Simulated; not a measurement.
**TaC under changes of volume**

One of the cells (10.985 Å³/atom); the others are scaled copies at fixed shape and fractional positions:

```
Ta C
1.0
     0.00000    2.22300    2.22300
     2.22300    0.00000    2.22300
     2.22300    2.22300    0.00000
Ta C
1 1
Direct
  0.00000 0.00000 0.00000
  0.50000 0.50000 0.50000
```

```yaml
Program: an electronic-structure code
Functional: LDA
Potentials_or_basis: all-electron LAPW, scalar-relativistic
Cutoff: 330 eV (chosen from the basis error)
Basis_error_allowed: 0.001 eV/atom
k_mesh: 10 × 10 × 10
Occupations: fermi-dirac, width 0.05 eV
Spin: no spin polarisation
```

```tsv
volume (Å³/atom)	energy over the lowest point (meV/atom)	pressure (GPa)
10.326	?	?
10.546	3.78	6.6
10.766	0.00	-0.9
10.985	6.08	-7.8
11.205	21.05	-13.9
11.425	44.01	-19.4
11.645	74.15	-24.4
```

Q: What does the run at 10.326 Å³/atom give?

A: Energy over the lowest point 18.54 meV/atom; pressure 15.1 GPa.

Worked out: A Birch-Murnaghan fit of order 3 (a polynomial in V^(-2/3)) to the other rows has its minimum at 10.74 Å³/atom with B0 = V·E''(V) = 357 GPa and B' = 4.3. It gives 18.58 meV/atom at 10.326 Å³/atom, against the run's 18.54, and -dE/dV = 15.1 GPa, against 15.1.

Energies are extrapolated to zero smearing.

Cost: 7 timed runs behind this (LDA single point; inputs of 2 atoms) needed 6 to 6.7 s of wall time each (median 6.2 s), on one thread of Intel Xeon 6975P-C (Granite Rapids). Launch command: `dft run input.yaml --threads 1 --pin off --max-ram 3072MiB --backend cpu --events-out ev --progress --plain --runs-dir out`. The hosts were shared, and the program was a development build.
